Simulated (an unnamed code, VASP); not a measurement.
# EuS: VASP beside the unnamed code

```
Eu S
1.0
     0.00000    2.97850    2.97850
     2.97850    0.00000    2.97850
     2.97850    2.97850    0.00000
Eu S
1 1
Direct
  0.00000 0.00000 0.00000
  0.50000 0.50000 0.50000
```

Alike in both runs: task relaxation of cell and atoms; functional PBE; k mesh 8 × 8 × 8; occupations fermi-dirac, width 0.05 eV; collinear spin, ferromagnetic start.

|  | VASP | unnamed code |
| --- | --- | --- |
| version | VASP 6.6.1 | unnamed code |
| potentials or method | VASP PAW PBE potentials, release 64 (Eu, S) | unnamed-code PAW |
| plane-wave cutoff (eV) | 600 | 420 |
| valence electrons in the cell | 23 | 23 |

VASP gave:

| Quantity | Value |
| --- | --- |
| net moment per atom (μB) | 3.48 |
| size of the moment on the site where the two differ most (μB) | 6.57 |
| relaxed volume (Å³/atom) | 24.87 |
| relaxed cell length with the largest relative difference (Å) | 4.128 |
| energy change over the relaxation (meV/atom) | -14 |

**Question.** Estimate the unnamed code's values.

**Answer.** net moment per atom (μB): 3.48; size of the moment on the site where the two differ most (μB): 6.72; relaxed volume (Å³/atom): 25.03; relaxed cell length with the largest relative difference (Å): 4.137; energy change over the relaxation (meV/atom): -11.

Site moments also hang on the region over which each program counts them.

Caveats: spin-orbit coupling is left out, which moves the levels of the heavy elements; a cell with one magnetic atom can't hold antiferromagnetic order, which such compounds often take; without U or exact exchange the f levels are misplaced, which can close gaps and shift moments and volumes; the plane-wave basis is chosen anew once the cell has moved, so the energies of steps on either side of that aren't comparable (unnamed code). The state reached can hang on the start; a lower one may exist. With open d or f shells a metallic result of PBE can be an artefact of self-interaction; +U or a hybrid may open a gap.

Run times:

- unnamed code: 9.4 s of wall time on 2 threads of an Arm Neoverse V2, started by `dft run input.yaml --threads 2 --pin off --max-ram 5632MiB --backend cpu --events-out ev --progress --plain --runs-dir out`.

Each run was timed once on a host shared with other jobs, which can slow it. The unnamed code's time covers its whole relaxation, of 5 steps. The unnamed code was a development build. These times show the scale of the cost.
